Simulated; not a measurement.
NbSb2 (C2/m): the band gap by level of theory

Measured values to be reproduced:
- lattice constant a: 10.23 Å (a, C2/m cell; 300 K; powder XRD, Rietveld; ceramic; “Thermoelectric properties of marcasite-type compounds MSb2 (M = Ta, Nb): A combined experimental and computational study”, 2024, arxiv:2403.12484)
- lattice constant b: 3.63 Å (b, C2/m cell; 300 K; powder XRD, Rietveld; ceramic; “Thermoelectric properties of marcasite-type compounds MSb2 (M = Ta, Nb): A combined experimental and computational study”, 2024, arxiv:2403.12484)

The calculated numbers come from a PAW code. The values are computed, non-magnetic.

The cell is NbSb2 (started from an entry of an open crystallographic database); cell and atoms were relaxed with r2SCAN. Space group C2/m (No. 12), monoclinic; conventional cell a = 10.282 Å, b = 3.679 Å, c = 8.402 Å, β = 120.1°, 22.91 Å³ an atom. Nb is surrounded by 8 Sb at 2.85–3.00 Å; Sb is surrounded by 3 Sb at 2.81–3.05 Å and 3 Nb at 2.85–2.91 Å; Sb is surrounded by 5 Nb at 2.93–3.00 Å and 3 Sb at 3.29–3.32 Å.

```cif
data_structure
_symmetry_space_group_name_H-M 'C2/m'
_symmetry_Int_Tables_number 12
_cell_length_a 10.2820
_cell_length_b 3.6792
_cell_length_c 8.4020
_cell_angle_alpha 90.000
_cell_angle_beta 120.117
_cell_angle_gamma 90.000
_cell_volume 274.94
loop_
_atom_site_label
_atom_site_type_symbol
_atom_site_symmetry_multiplicity
_atom_site_Wyckoff_symbol
_atom_site_fract_x
_atom_site_fract_y
_atom_site_fract_z
_atom_site_occupancy
Nb1 Nb 4 i 0.84814 0.00000 0.30930 1
Sb1 Sb 4 i 0.64894 0.50000 0.03565 1
Sb2 Sb 4 i 0.09539 0.50000 0.39068 1
```

Band edges at fixed r2SCAN geometry:

| level | k mesh | gap (eV) | kind | edges | least direct gap (eV) |
| --- | --- | --- | --- | --- | --- |
| LDA | 8×8×4 | none (overlap 0.18) | – | – | – |
| PBE | 8×8×4 | none (overlap 0.17) | – | – | – |
| PBE+SOC | 8×8×4 | none (overlap 0.18) | – | – | – |
| r2SCAN | 8×8×4 | none (overlap 0.15) | – | – | – |

All runs use a smearing of 0.02 eV.
Wave cutoffs: 420 eV, 500 eV (r2SCAN).
Points off the special ones are mesh points or PBE's searched band edges, reused at the other levels. Set aside, since their points miss a band edge that the other levels read or their mesh is too coarse: PBE0.

With r2SCAN the bands overlap by 0.15 eV (counted from 1, band 43 peaks at Y₂ and band 44 bottoms out at M₂–D (0.40 of the way from M₂)): no gap. With PBE+SOC the bands overlap by 0.18 eV (counted from 1, band 86 peaks at Y₂ and band 87 bottoms out at M₂–D (0.40 of the way from M₂)): no gap.

No level opens a gap, but no hybrid is among them, and semilocal functionals can close a real gap.

Comparison with experiment:
- Lattice constant a, measured 10.23 Å: PBE 10.348 (+1.2 %), r2SCAN 10.282 (+0.5 %), PBEsol 10.227 (0.0 %), LDA 10.158 (-0.7 %).
- Lattice constant b, measured 3.63 Å: PBE 3.675 (+1.2 %), r2SCAN 3.679 (+1.4 %), PBEsol 3.617 (-0.4 %), LDA 3.597 (-0.9 %).
The calculated lattice is static; the measured one holds thermal expansion and zero-point motion. Reports marked as nanostructured, strained, doped, implanted or mixed samples, and transport gaps, were set aside.

Only the levels marked +SOC include spin-orbit coupling.

Overlapping bands make a metal at that level, for which these meshes are coarse; small forces, stresses and energy differences are uncertain. A small overlap in a semilocal functional can be an artefact that a hybrid or GW lifts.

Run times: 8 timed runs behind this (inputs of 6 atoms) took 11 s to 1.7 min of wall time each (median 46 s), on 2 threads of AMD EPYC 7R13 (Zen 3), plus one NVIDIA H100 GPU for one of the runs. For example: LDA single point, 11 s on 2 threads; PBE band structure, 16 s on 2 threads; r2SCAN single point, 26 s on 2 threads; LDA relaxation, 68 s on 2 threads; PBEsol relaxation, 69 s on 2 threads; r2SCAN relaxation, 1.7 min on 2 threads. Launch command of the longest: `dft run input.yaml --threads 2 --pin off --max-ram 18432MiB --backend cpu --events-out ev --progress --plain --runs-dir out`. This isn't a like-for-like benchmark. The hosts were shared, and the program was a development build.
